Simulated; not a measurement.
Density of states of YHg (Pm-3m, a = 3.727 Å, b = 3.727 Å, c = 3.727 Å, α = 90.00°, β = 90.00°, γ = 90.00°), in states per eV and primitive cell, averaged over bins of 0.5 eV. The calculation used an electronic-structure code, DFT PBE, scalar-relativistic, plane waves, PAW.

Settings: cutoff 420 eV, Γ-centred mesh 12×12×12 on the computed 2-atom cell, Gaussian smearing of 0.10 eV; no spin polarisation.

The cell is relaxed at this level. The states (both spins) are summed by tetrahedra on a 18×18×18 mesh at the self-consistent density. Energies are bin centres; the table starts no lower than −8 eV and ends at 6 eV, or lower where the solved bands end.

It is a metal at this level.

| E − E_F (eV) | total | Y 4d | Hg 5d | Hg 6s | Y 5s |
| --- | --- | --- | --- | --- | --- |
| -7.60 | 7.39 | 0.20 | 6.90 | 0.12 | 0.15 |
| -7.10 | 12.11 | 0.22 | 11.58 | 0.17 | 0.10 |
| -6.60 | 1.06 | 0.01 | 0.80 | 0.14 | 0.10 |
| -6.10 | 0.41 | 0.03 | 0.04 | 0.21 | 0.12 |
| -5.60 | 0.58 | 0.06 | 0.05 | 0.32 | 0.13 |
| -5.10 | 1.04 | 0.19 | 0.09 | 0.64 | 0.10 |
| -4.60 | 0.96 | 0.32 | 0.08 | 0.52 | 0.03 |
| -4.10 | 0.29 | 0.12 | 0.01 | 0.15 | 0.00 |
| -3.60 | 0.11 | 0.05 | 0.00 | 0.05 | 0.01 |
| -3.10 | 0.18 | 0.07 | 0.00 | 0.03 | 0.07 |
| -2.60 | 0.30 | 0.11 | 0.01 | 0.02 | 0.13 |
| -2.10 | 0.49 | 0.20 | 0.01 | 0.03 | 0.20 |
| -1.60 | 1.34 | 0.79 | 0.03 | 0.03 | 0.31 |
| -1.10 | 1.50 | 0.89 | 0.03 | 0.04 | 0.28 |
| -0.60 | 1.19 | 0.73 | 0.02 | 0.04 | 0.07 |
| -0.10 | 1.87 | 1.42 | 0.04 | 0.04 | 0.02 |
| 0.40 | 1.34 | 1.18 | 0.03 | 0.03 | 0.00 |
| 0.90 | 2.46 | 2.04 | 0.03 | 0.06 | 0.13 |
| 1.40 | 2.29 | 1.76 | 0.03 | 0.08 | 0.18 |
| 1.90 | 1.73 | 1.30 | 0.02 | 0.03 | 0.11 |
| 2.40 | 1.63 | 1.22 | 0.03 | 0.04 | 0.08 |
| 2.90 | 2.64 | 2.25 | 0.06 | 0.02 | 0.05 |
| 3.40 | 1.40 | 1.03 | 0.02 | 0.10 | 0.08 |

The columns after the total are the main Löwdin projections on the occupied valence shells of the potentials; 1 other is left out. The rest of the total lies in those, in shells that are empty in the free atom, which aren't projected, and between the atoms.

Spin-orbit coupling is left out, which matters for the bands of heavy elements.

Cost: 1 run of about 0.21 core-minutes, on AMD EPYC 9R45 (Zen 5) (shared hosts).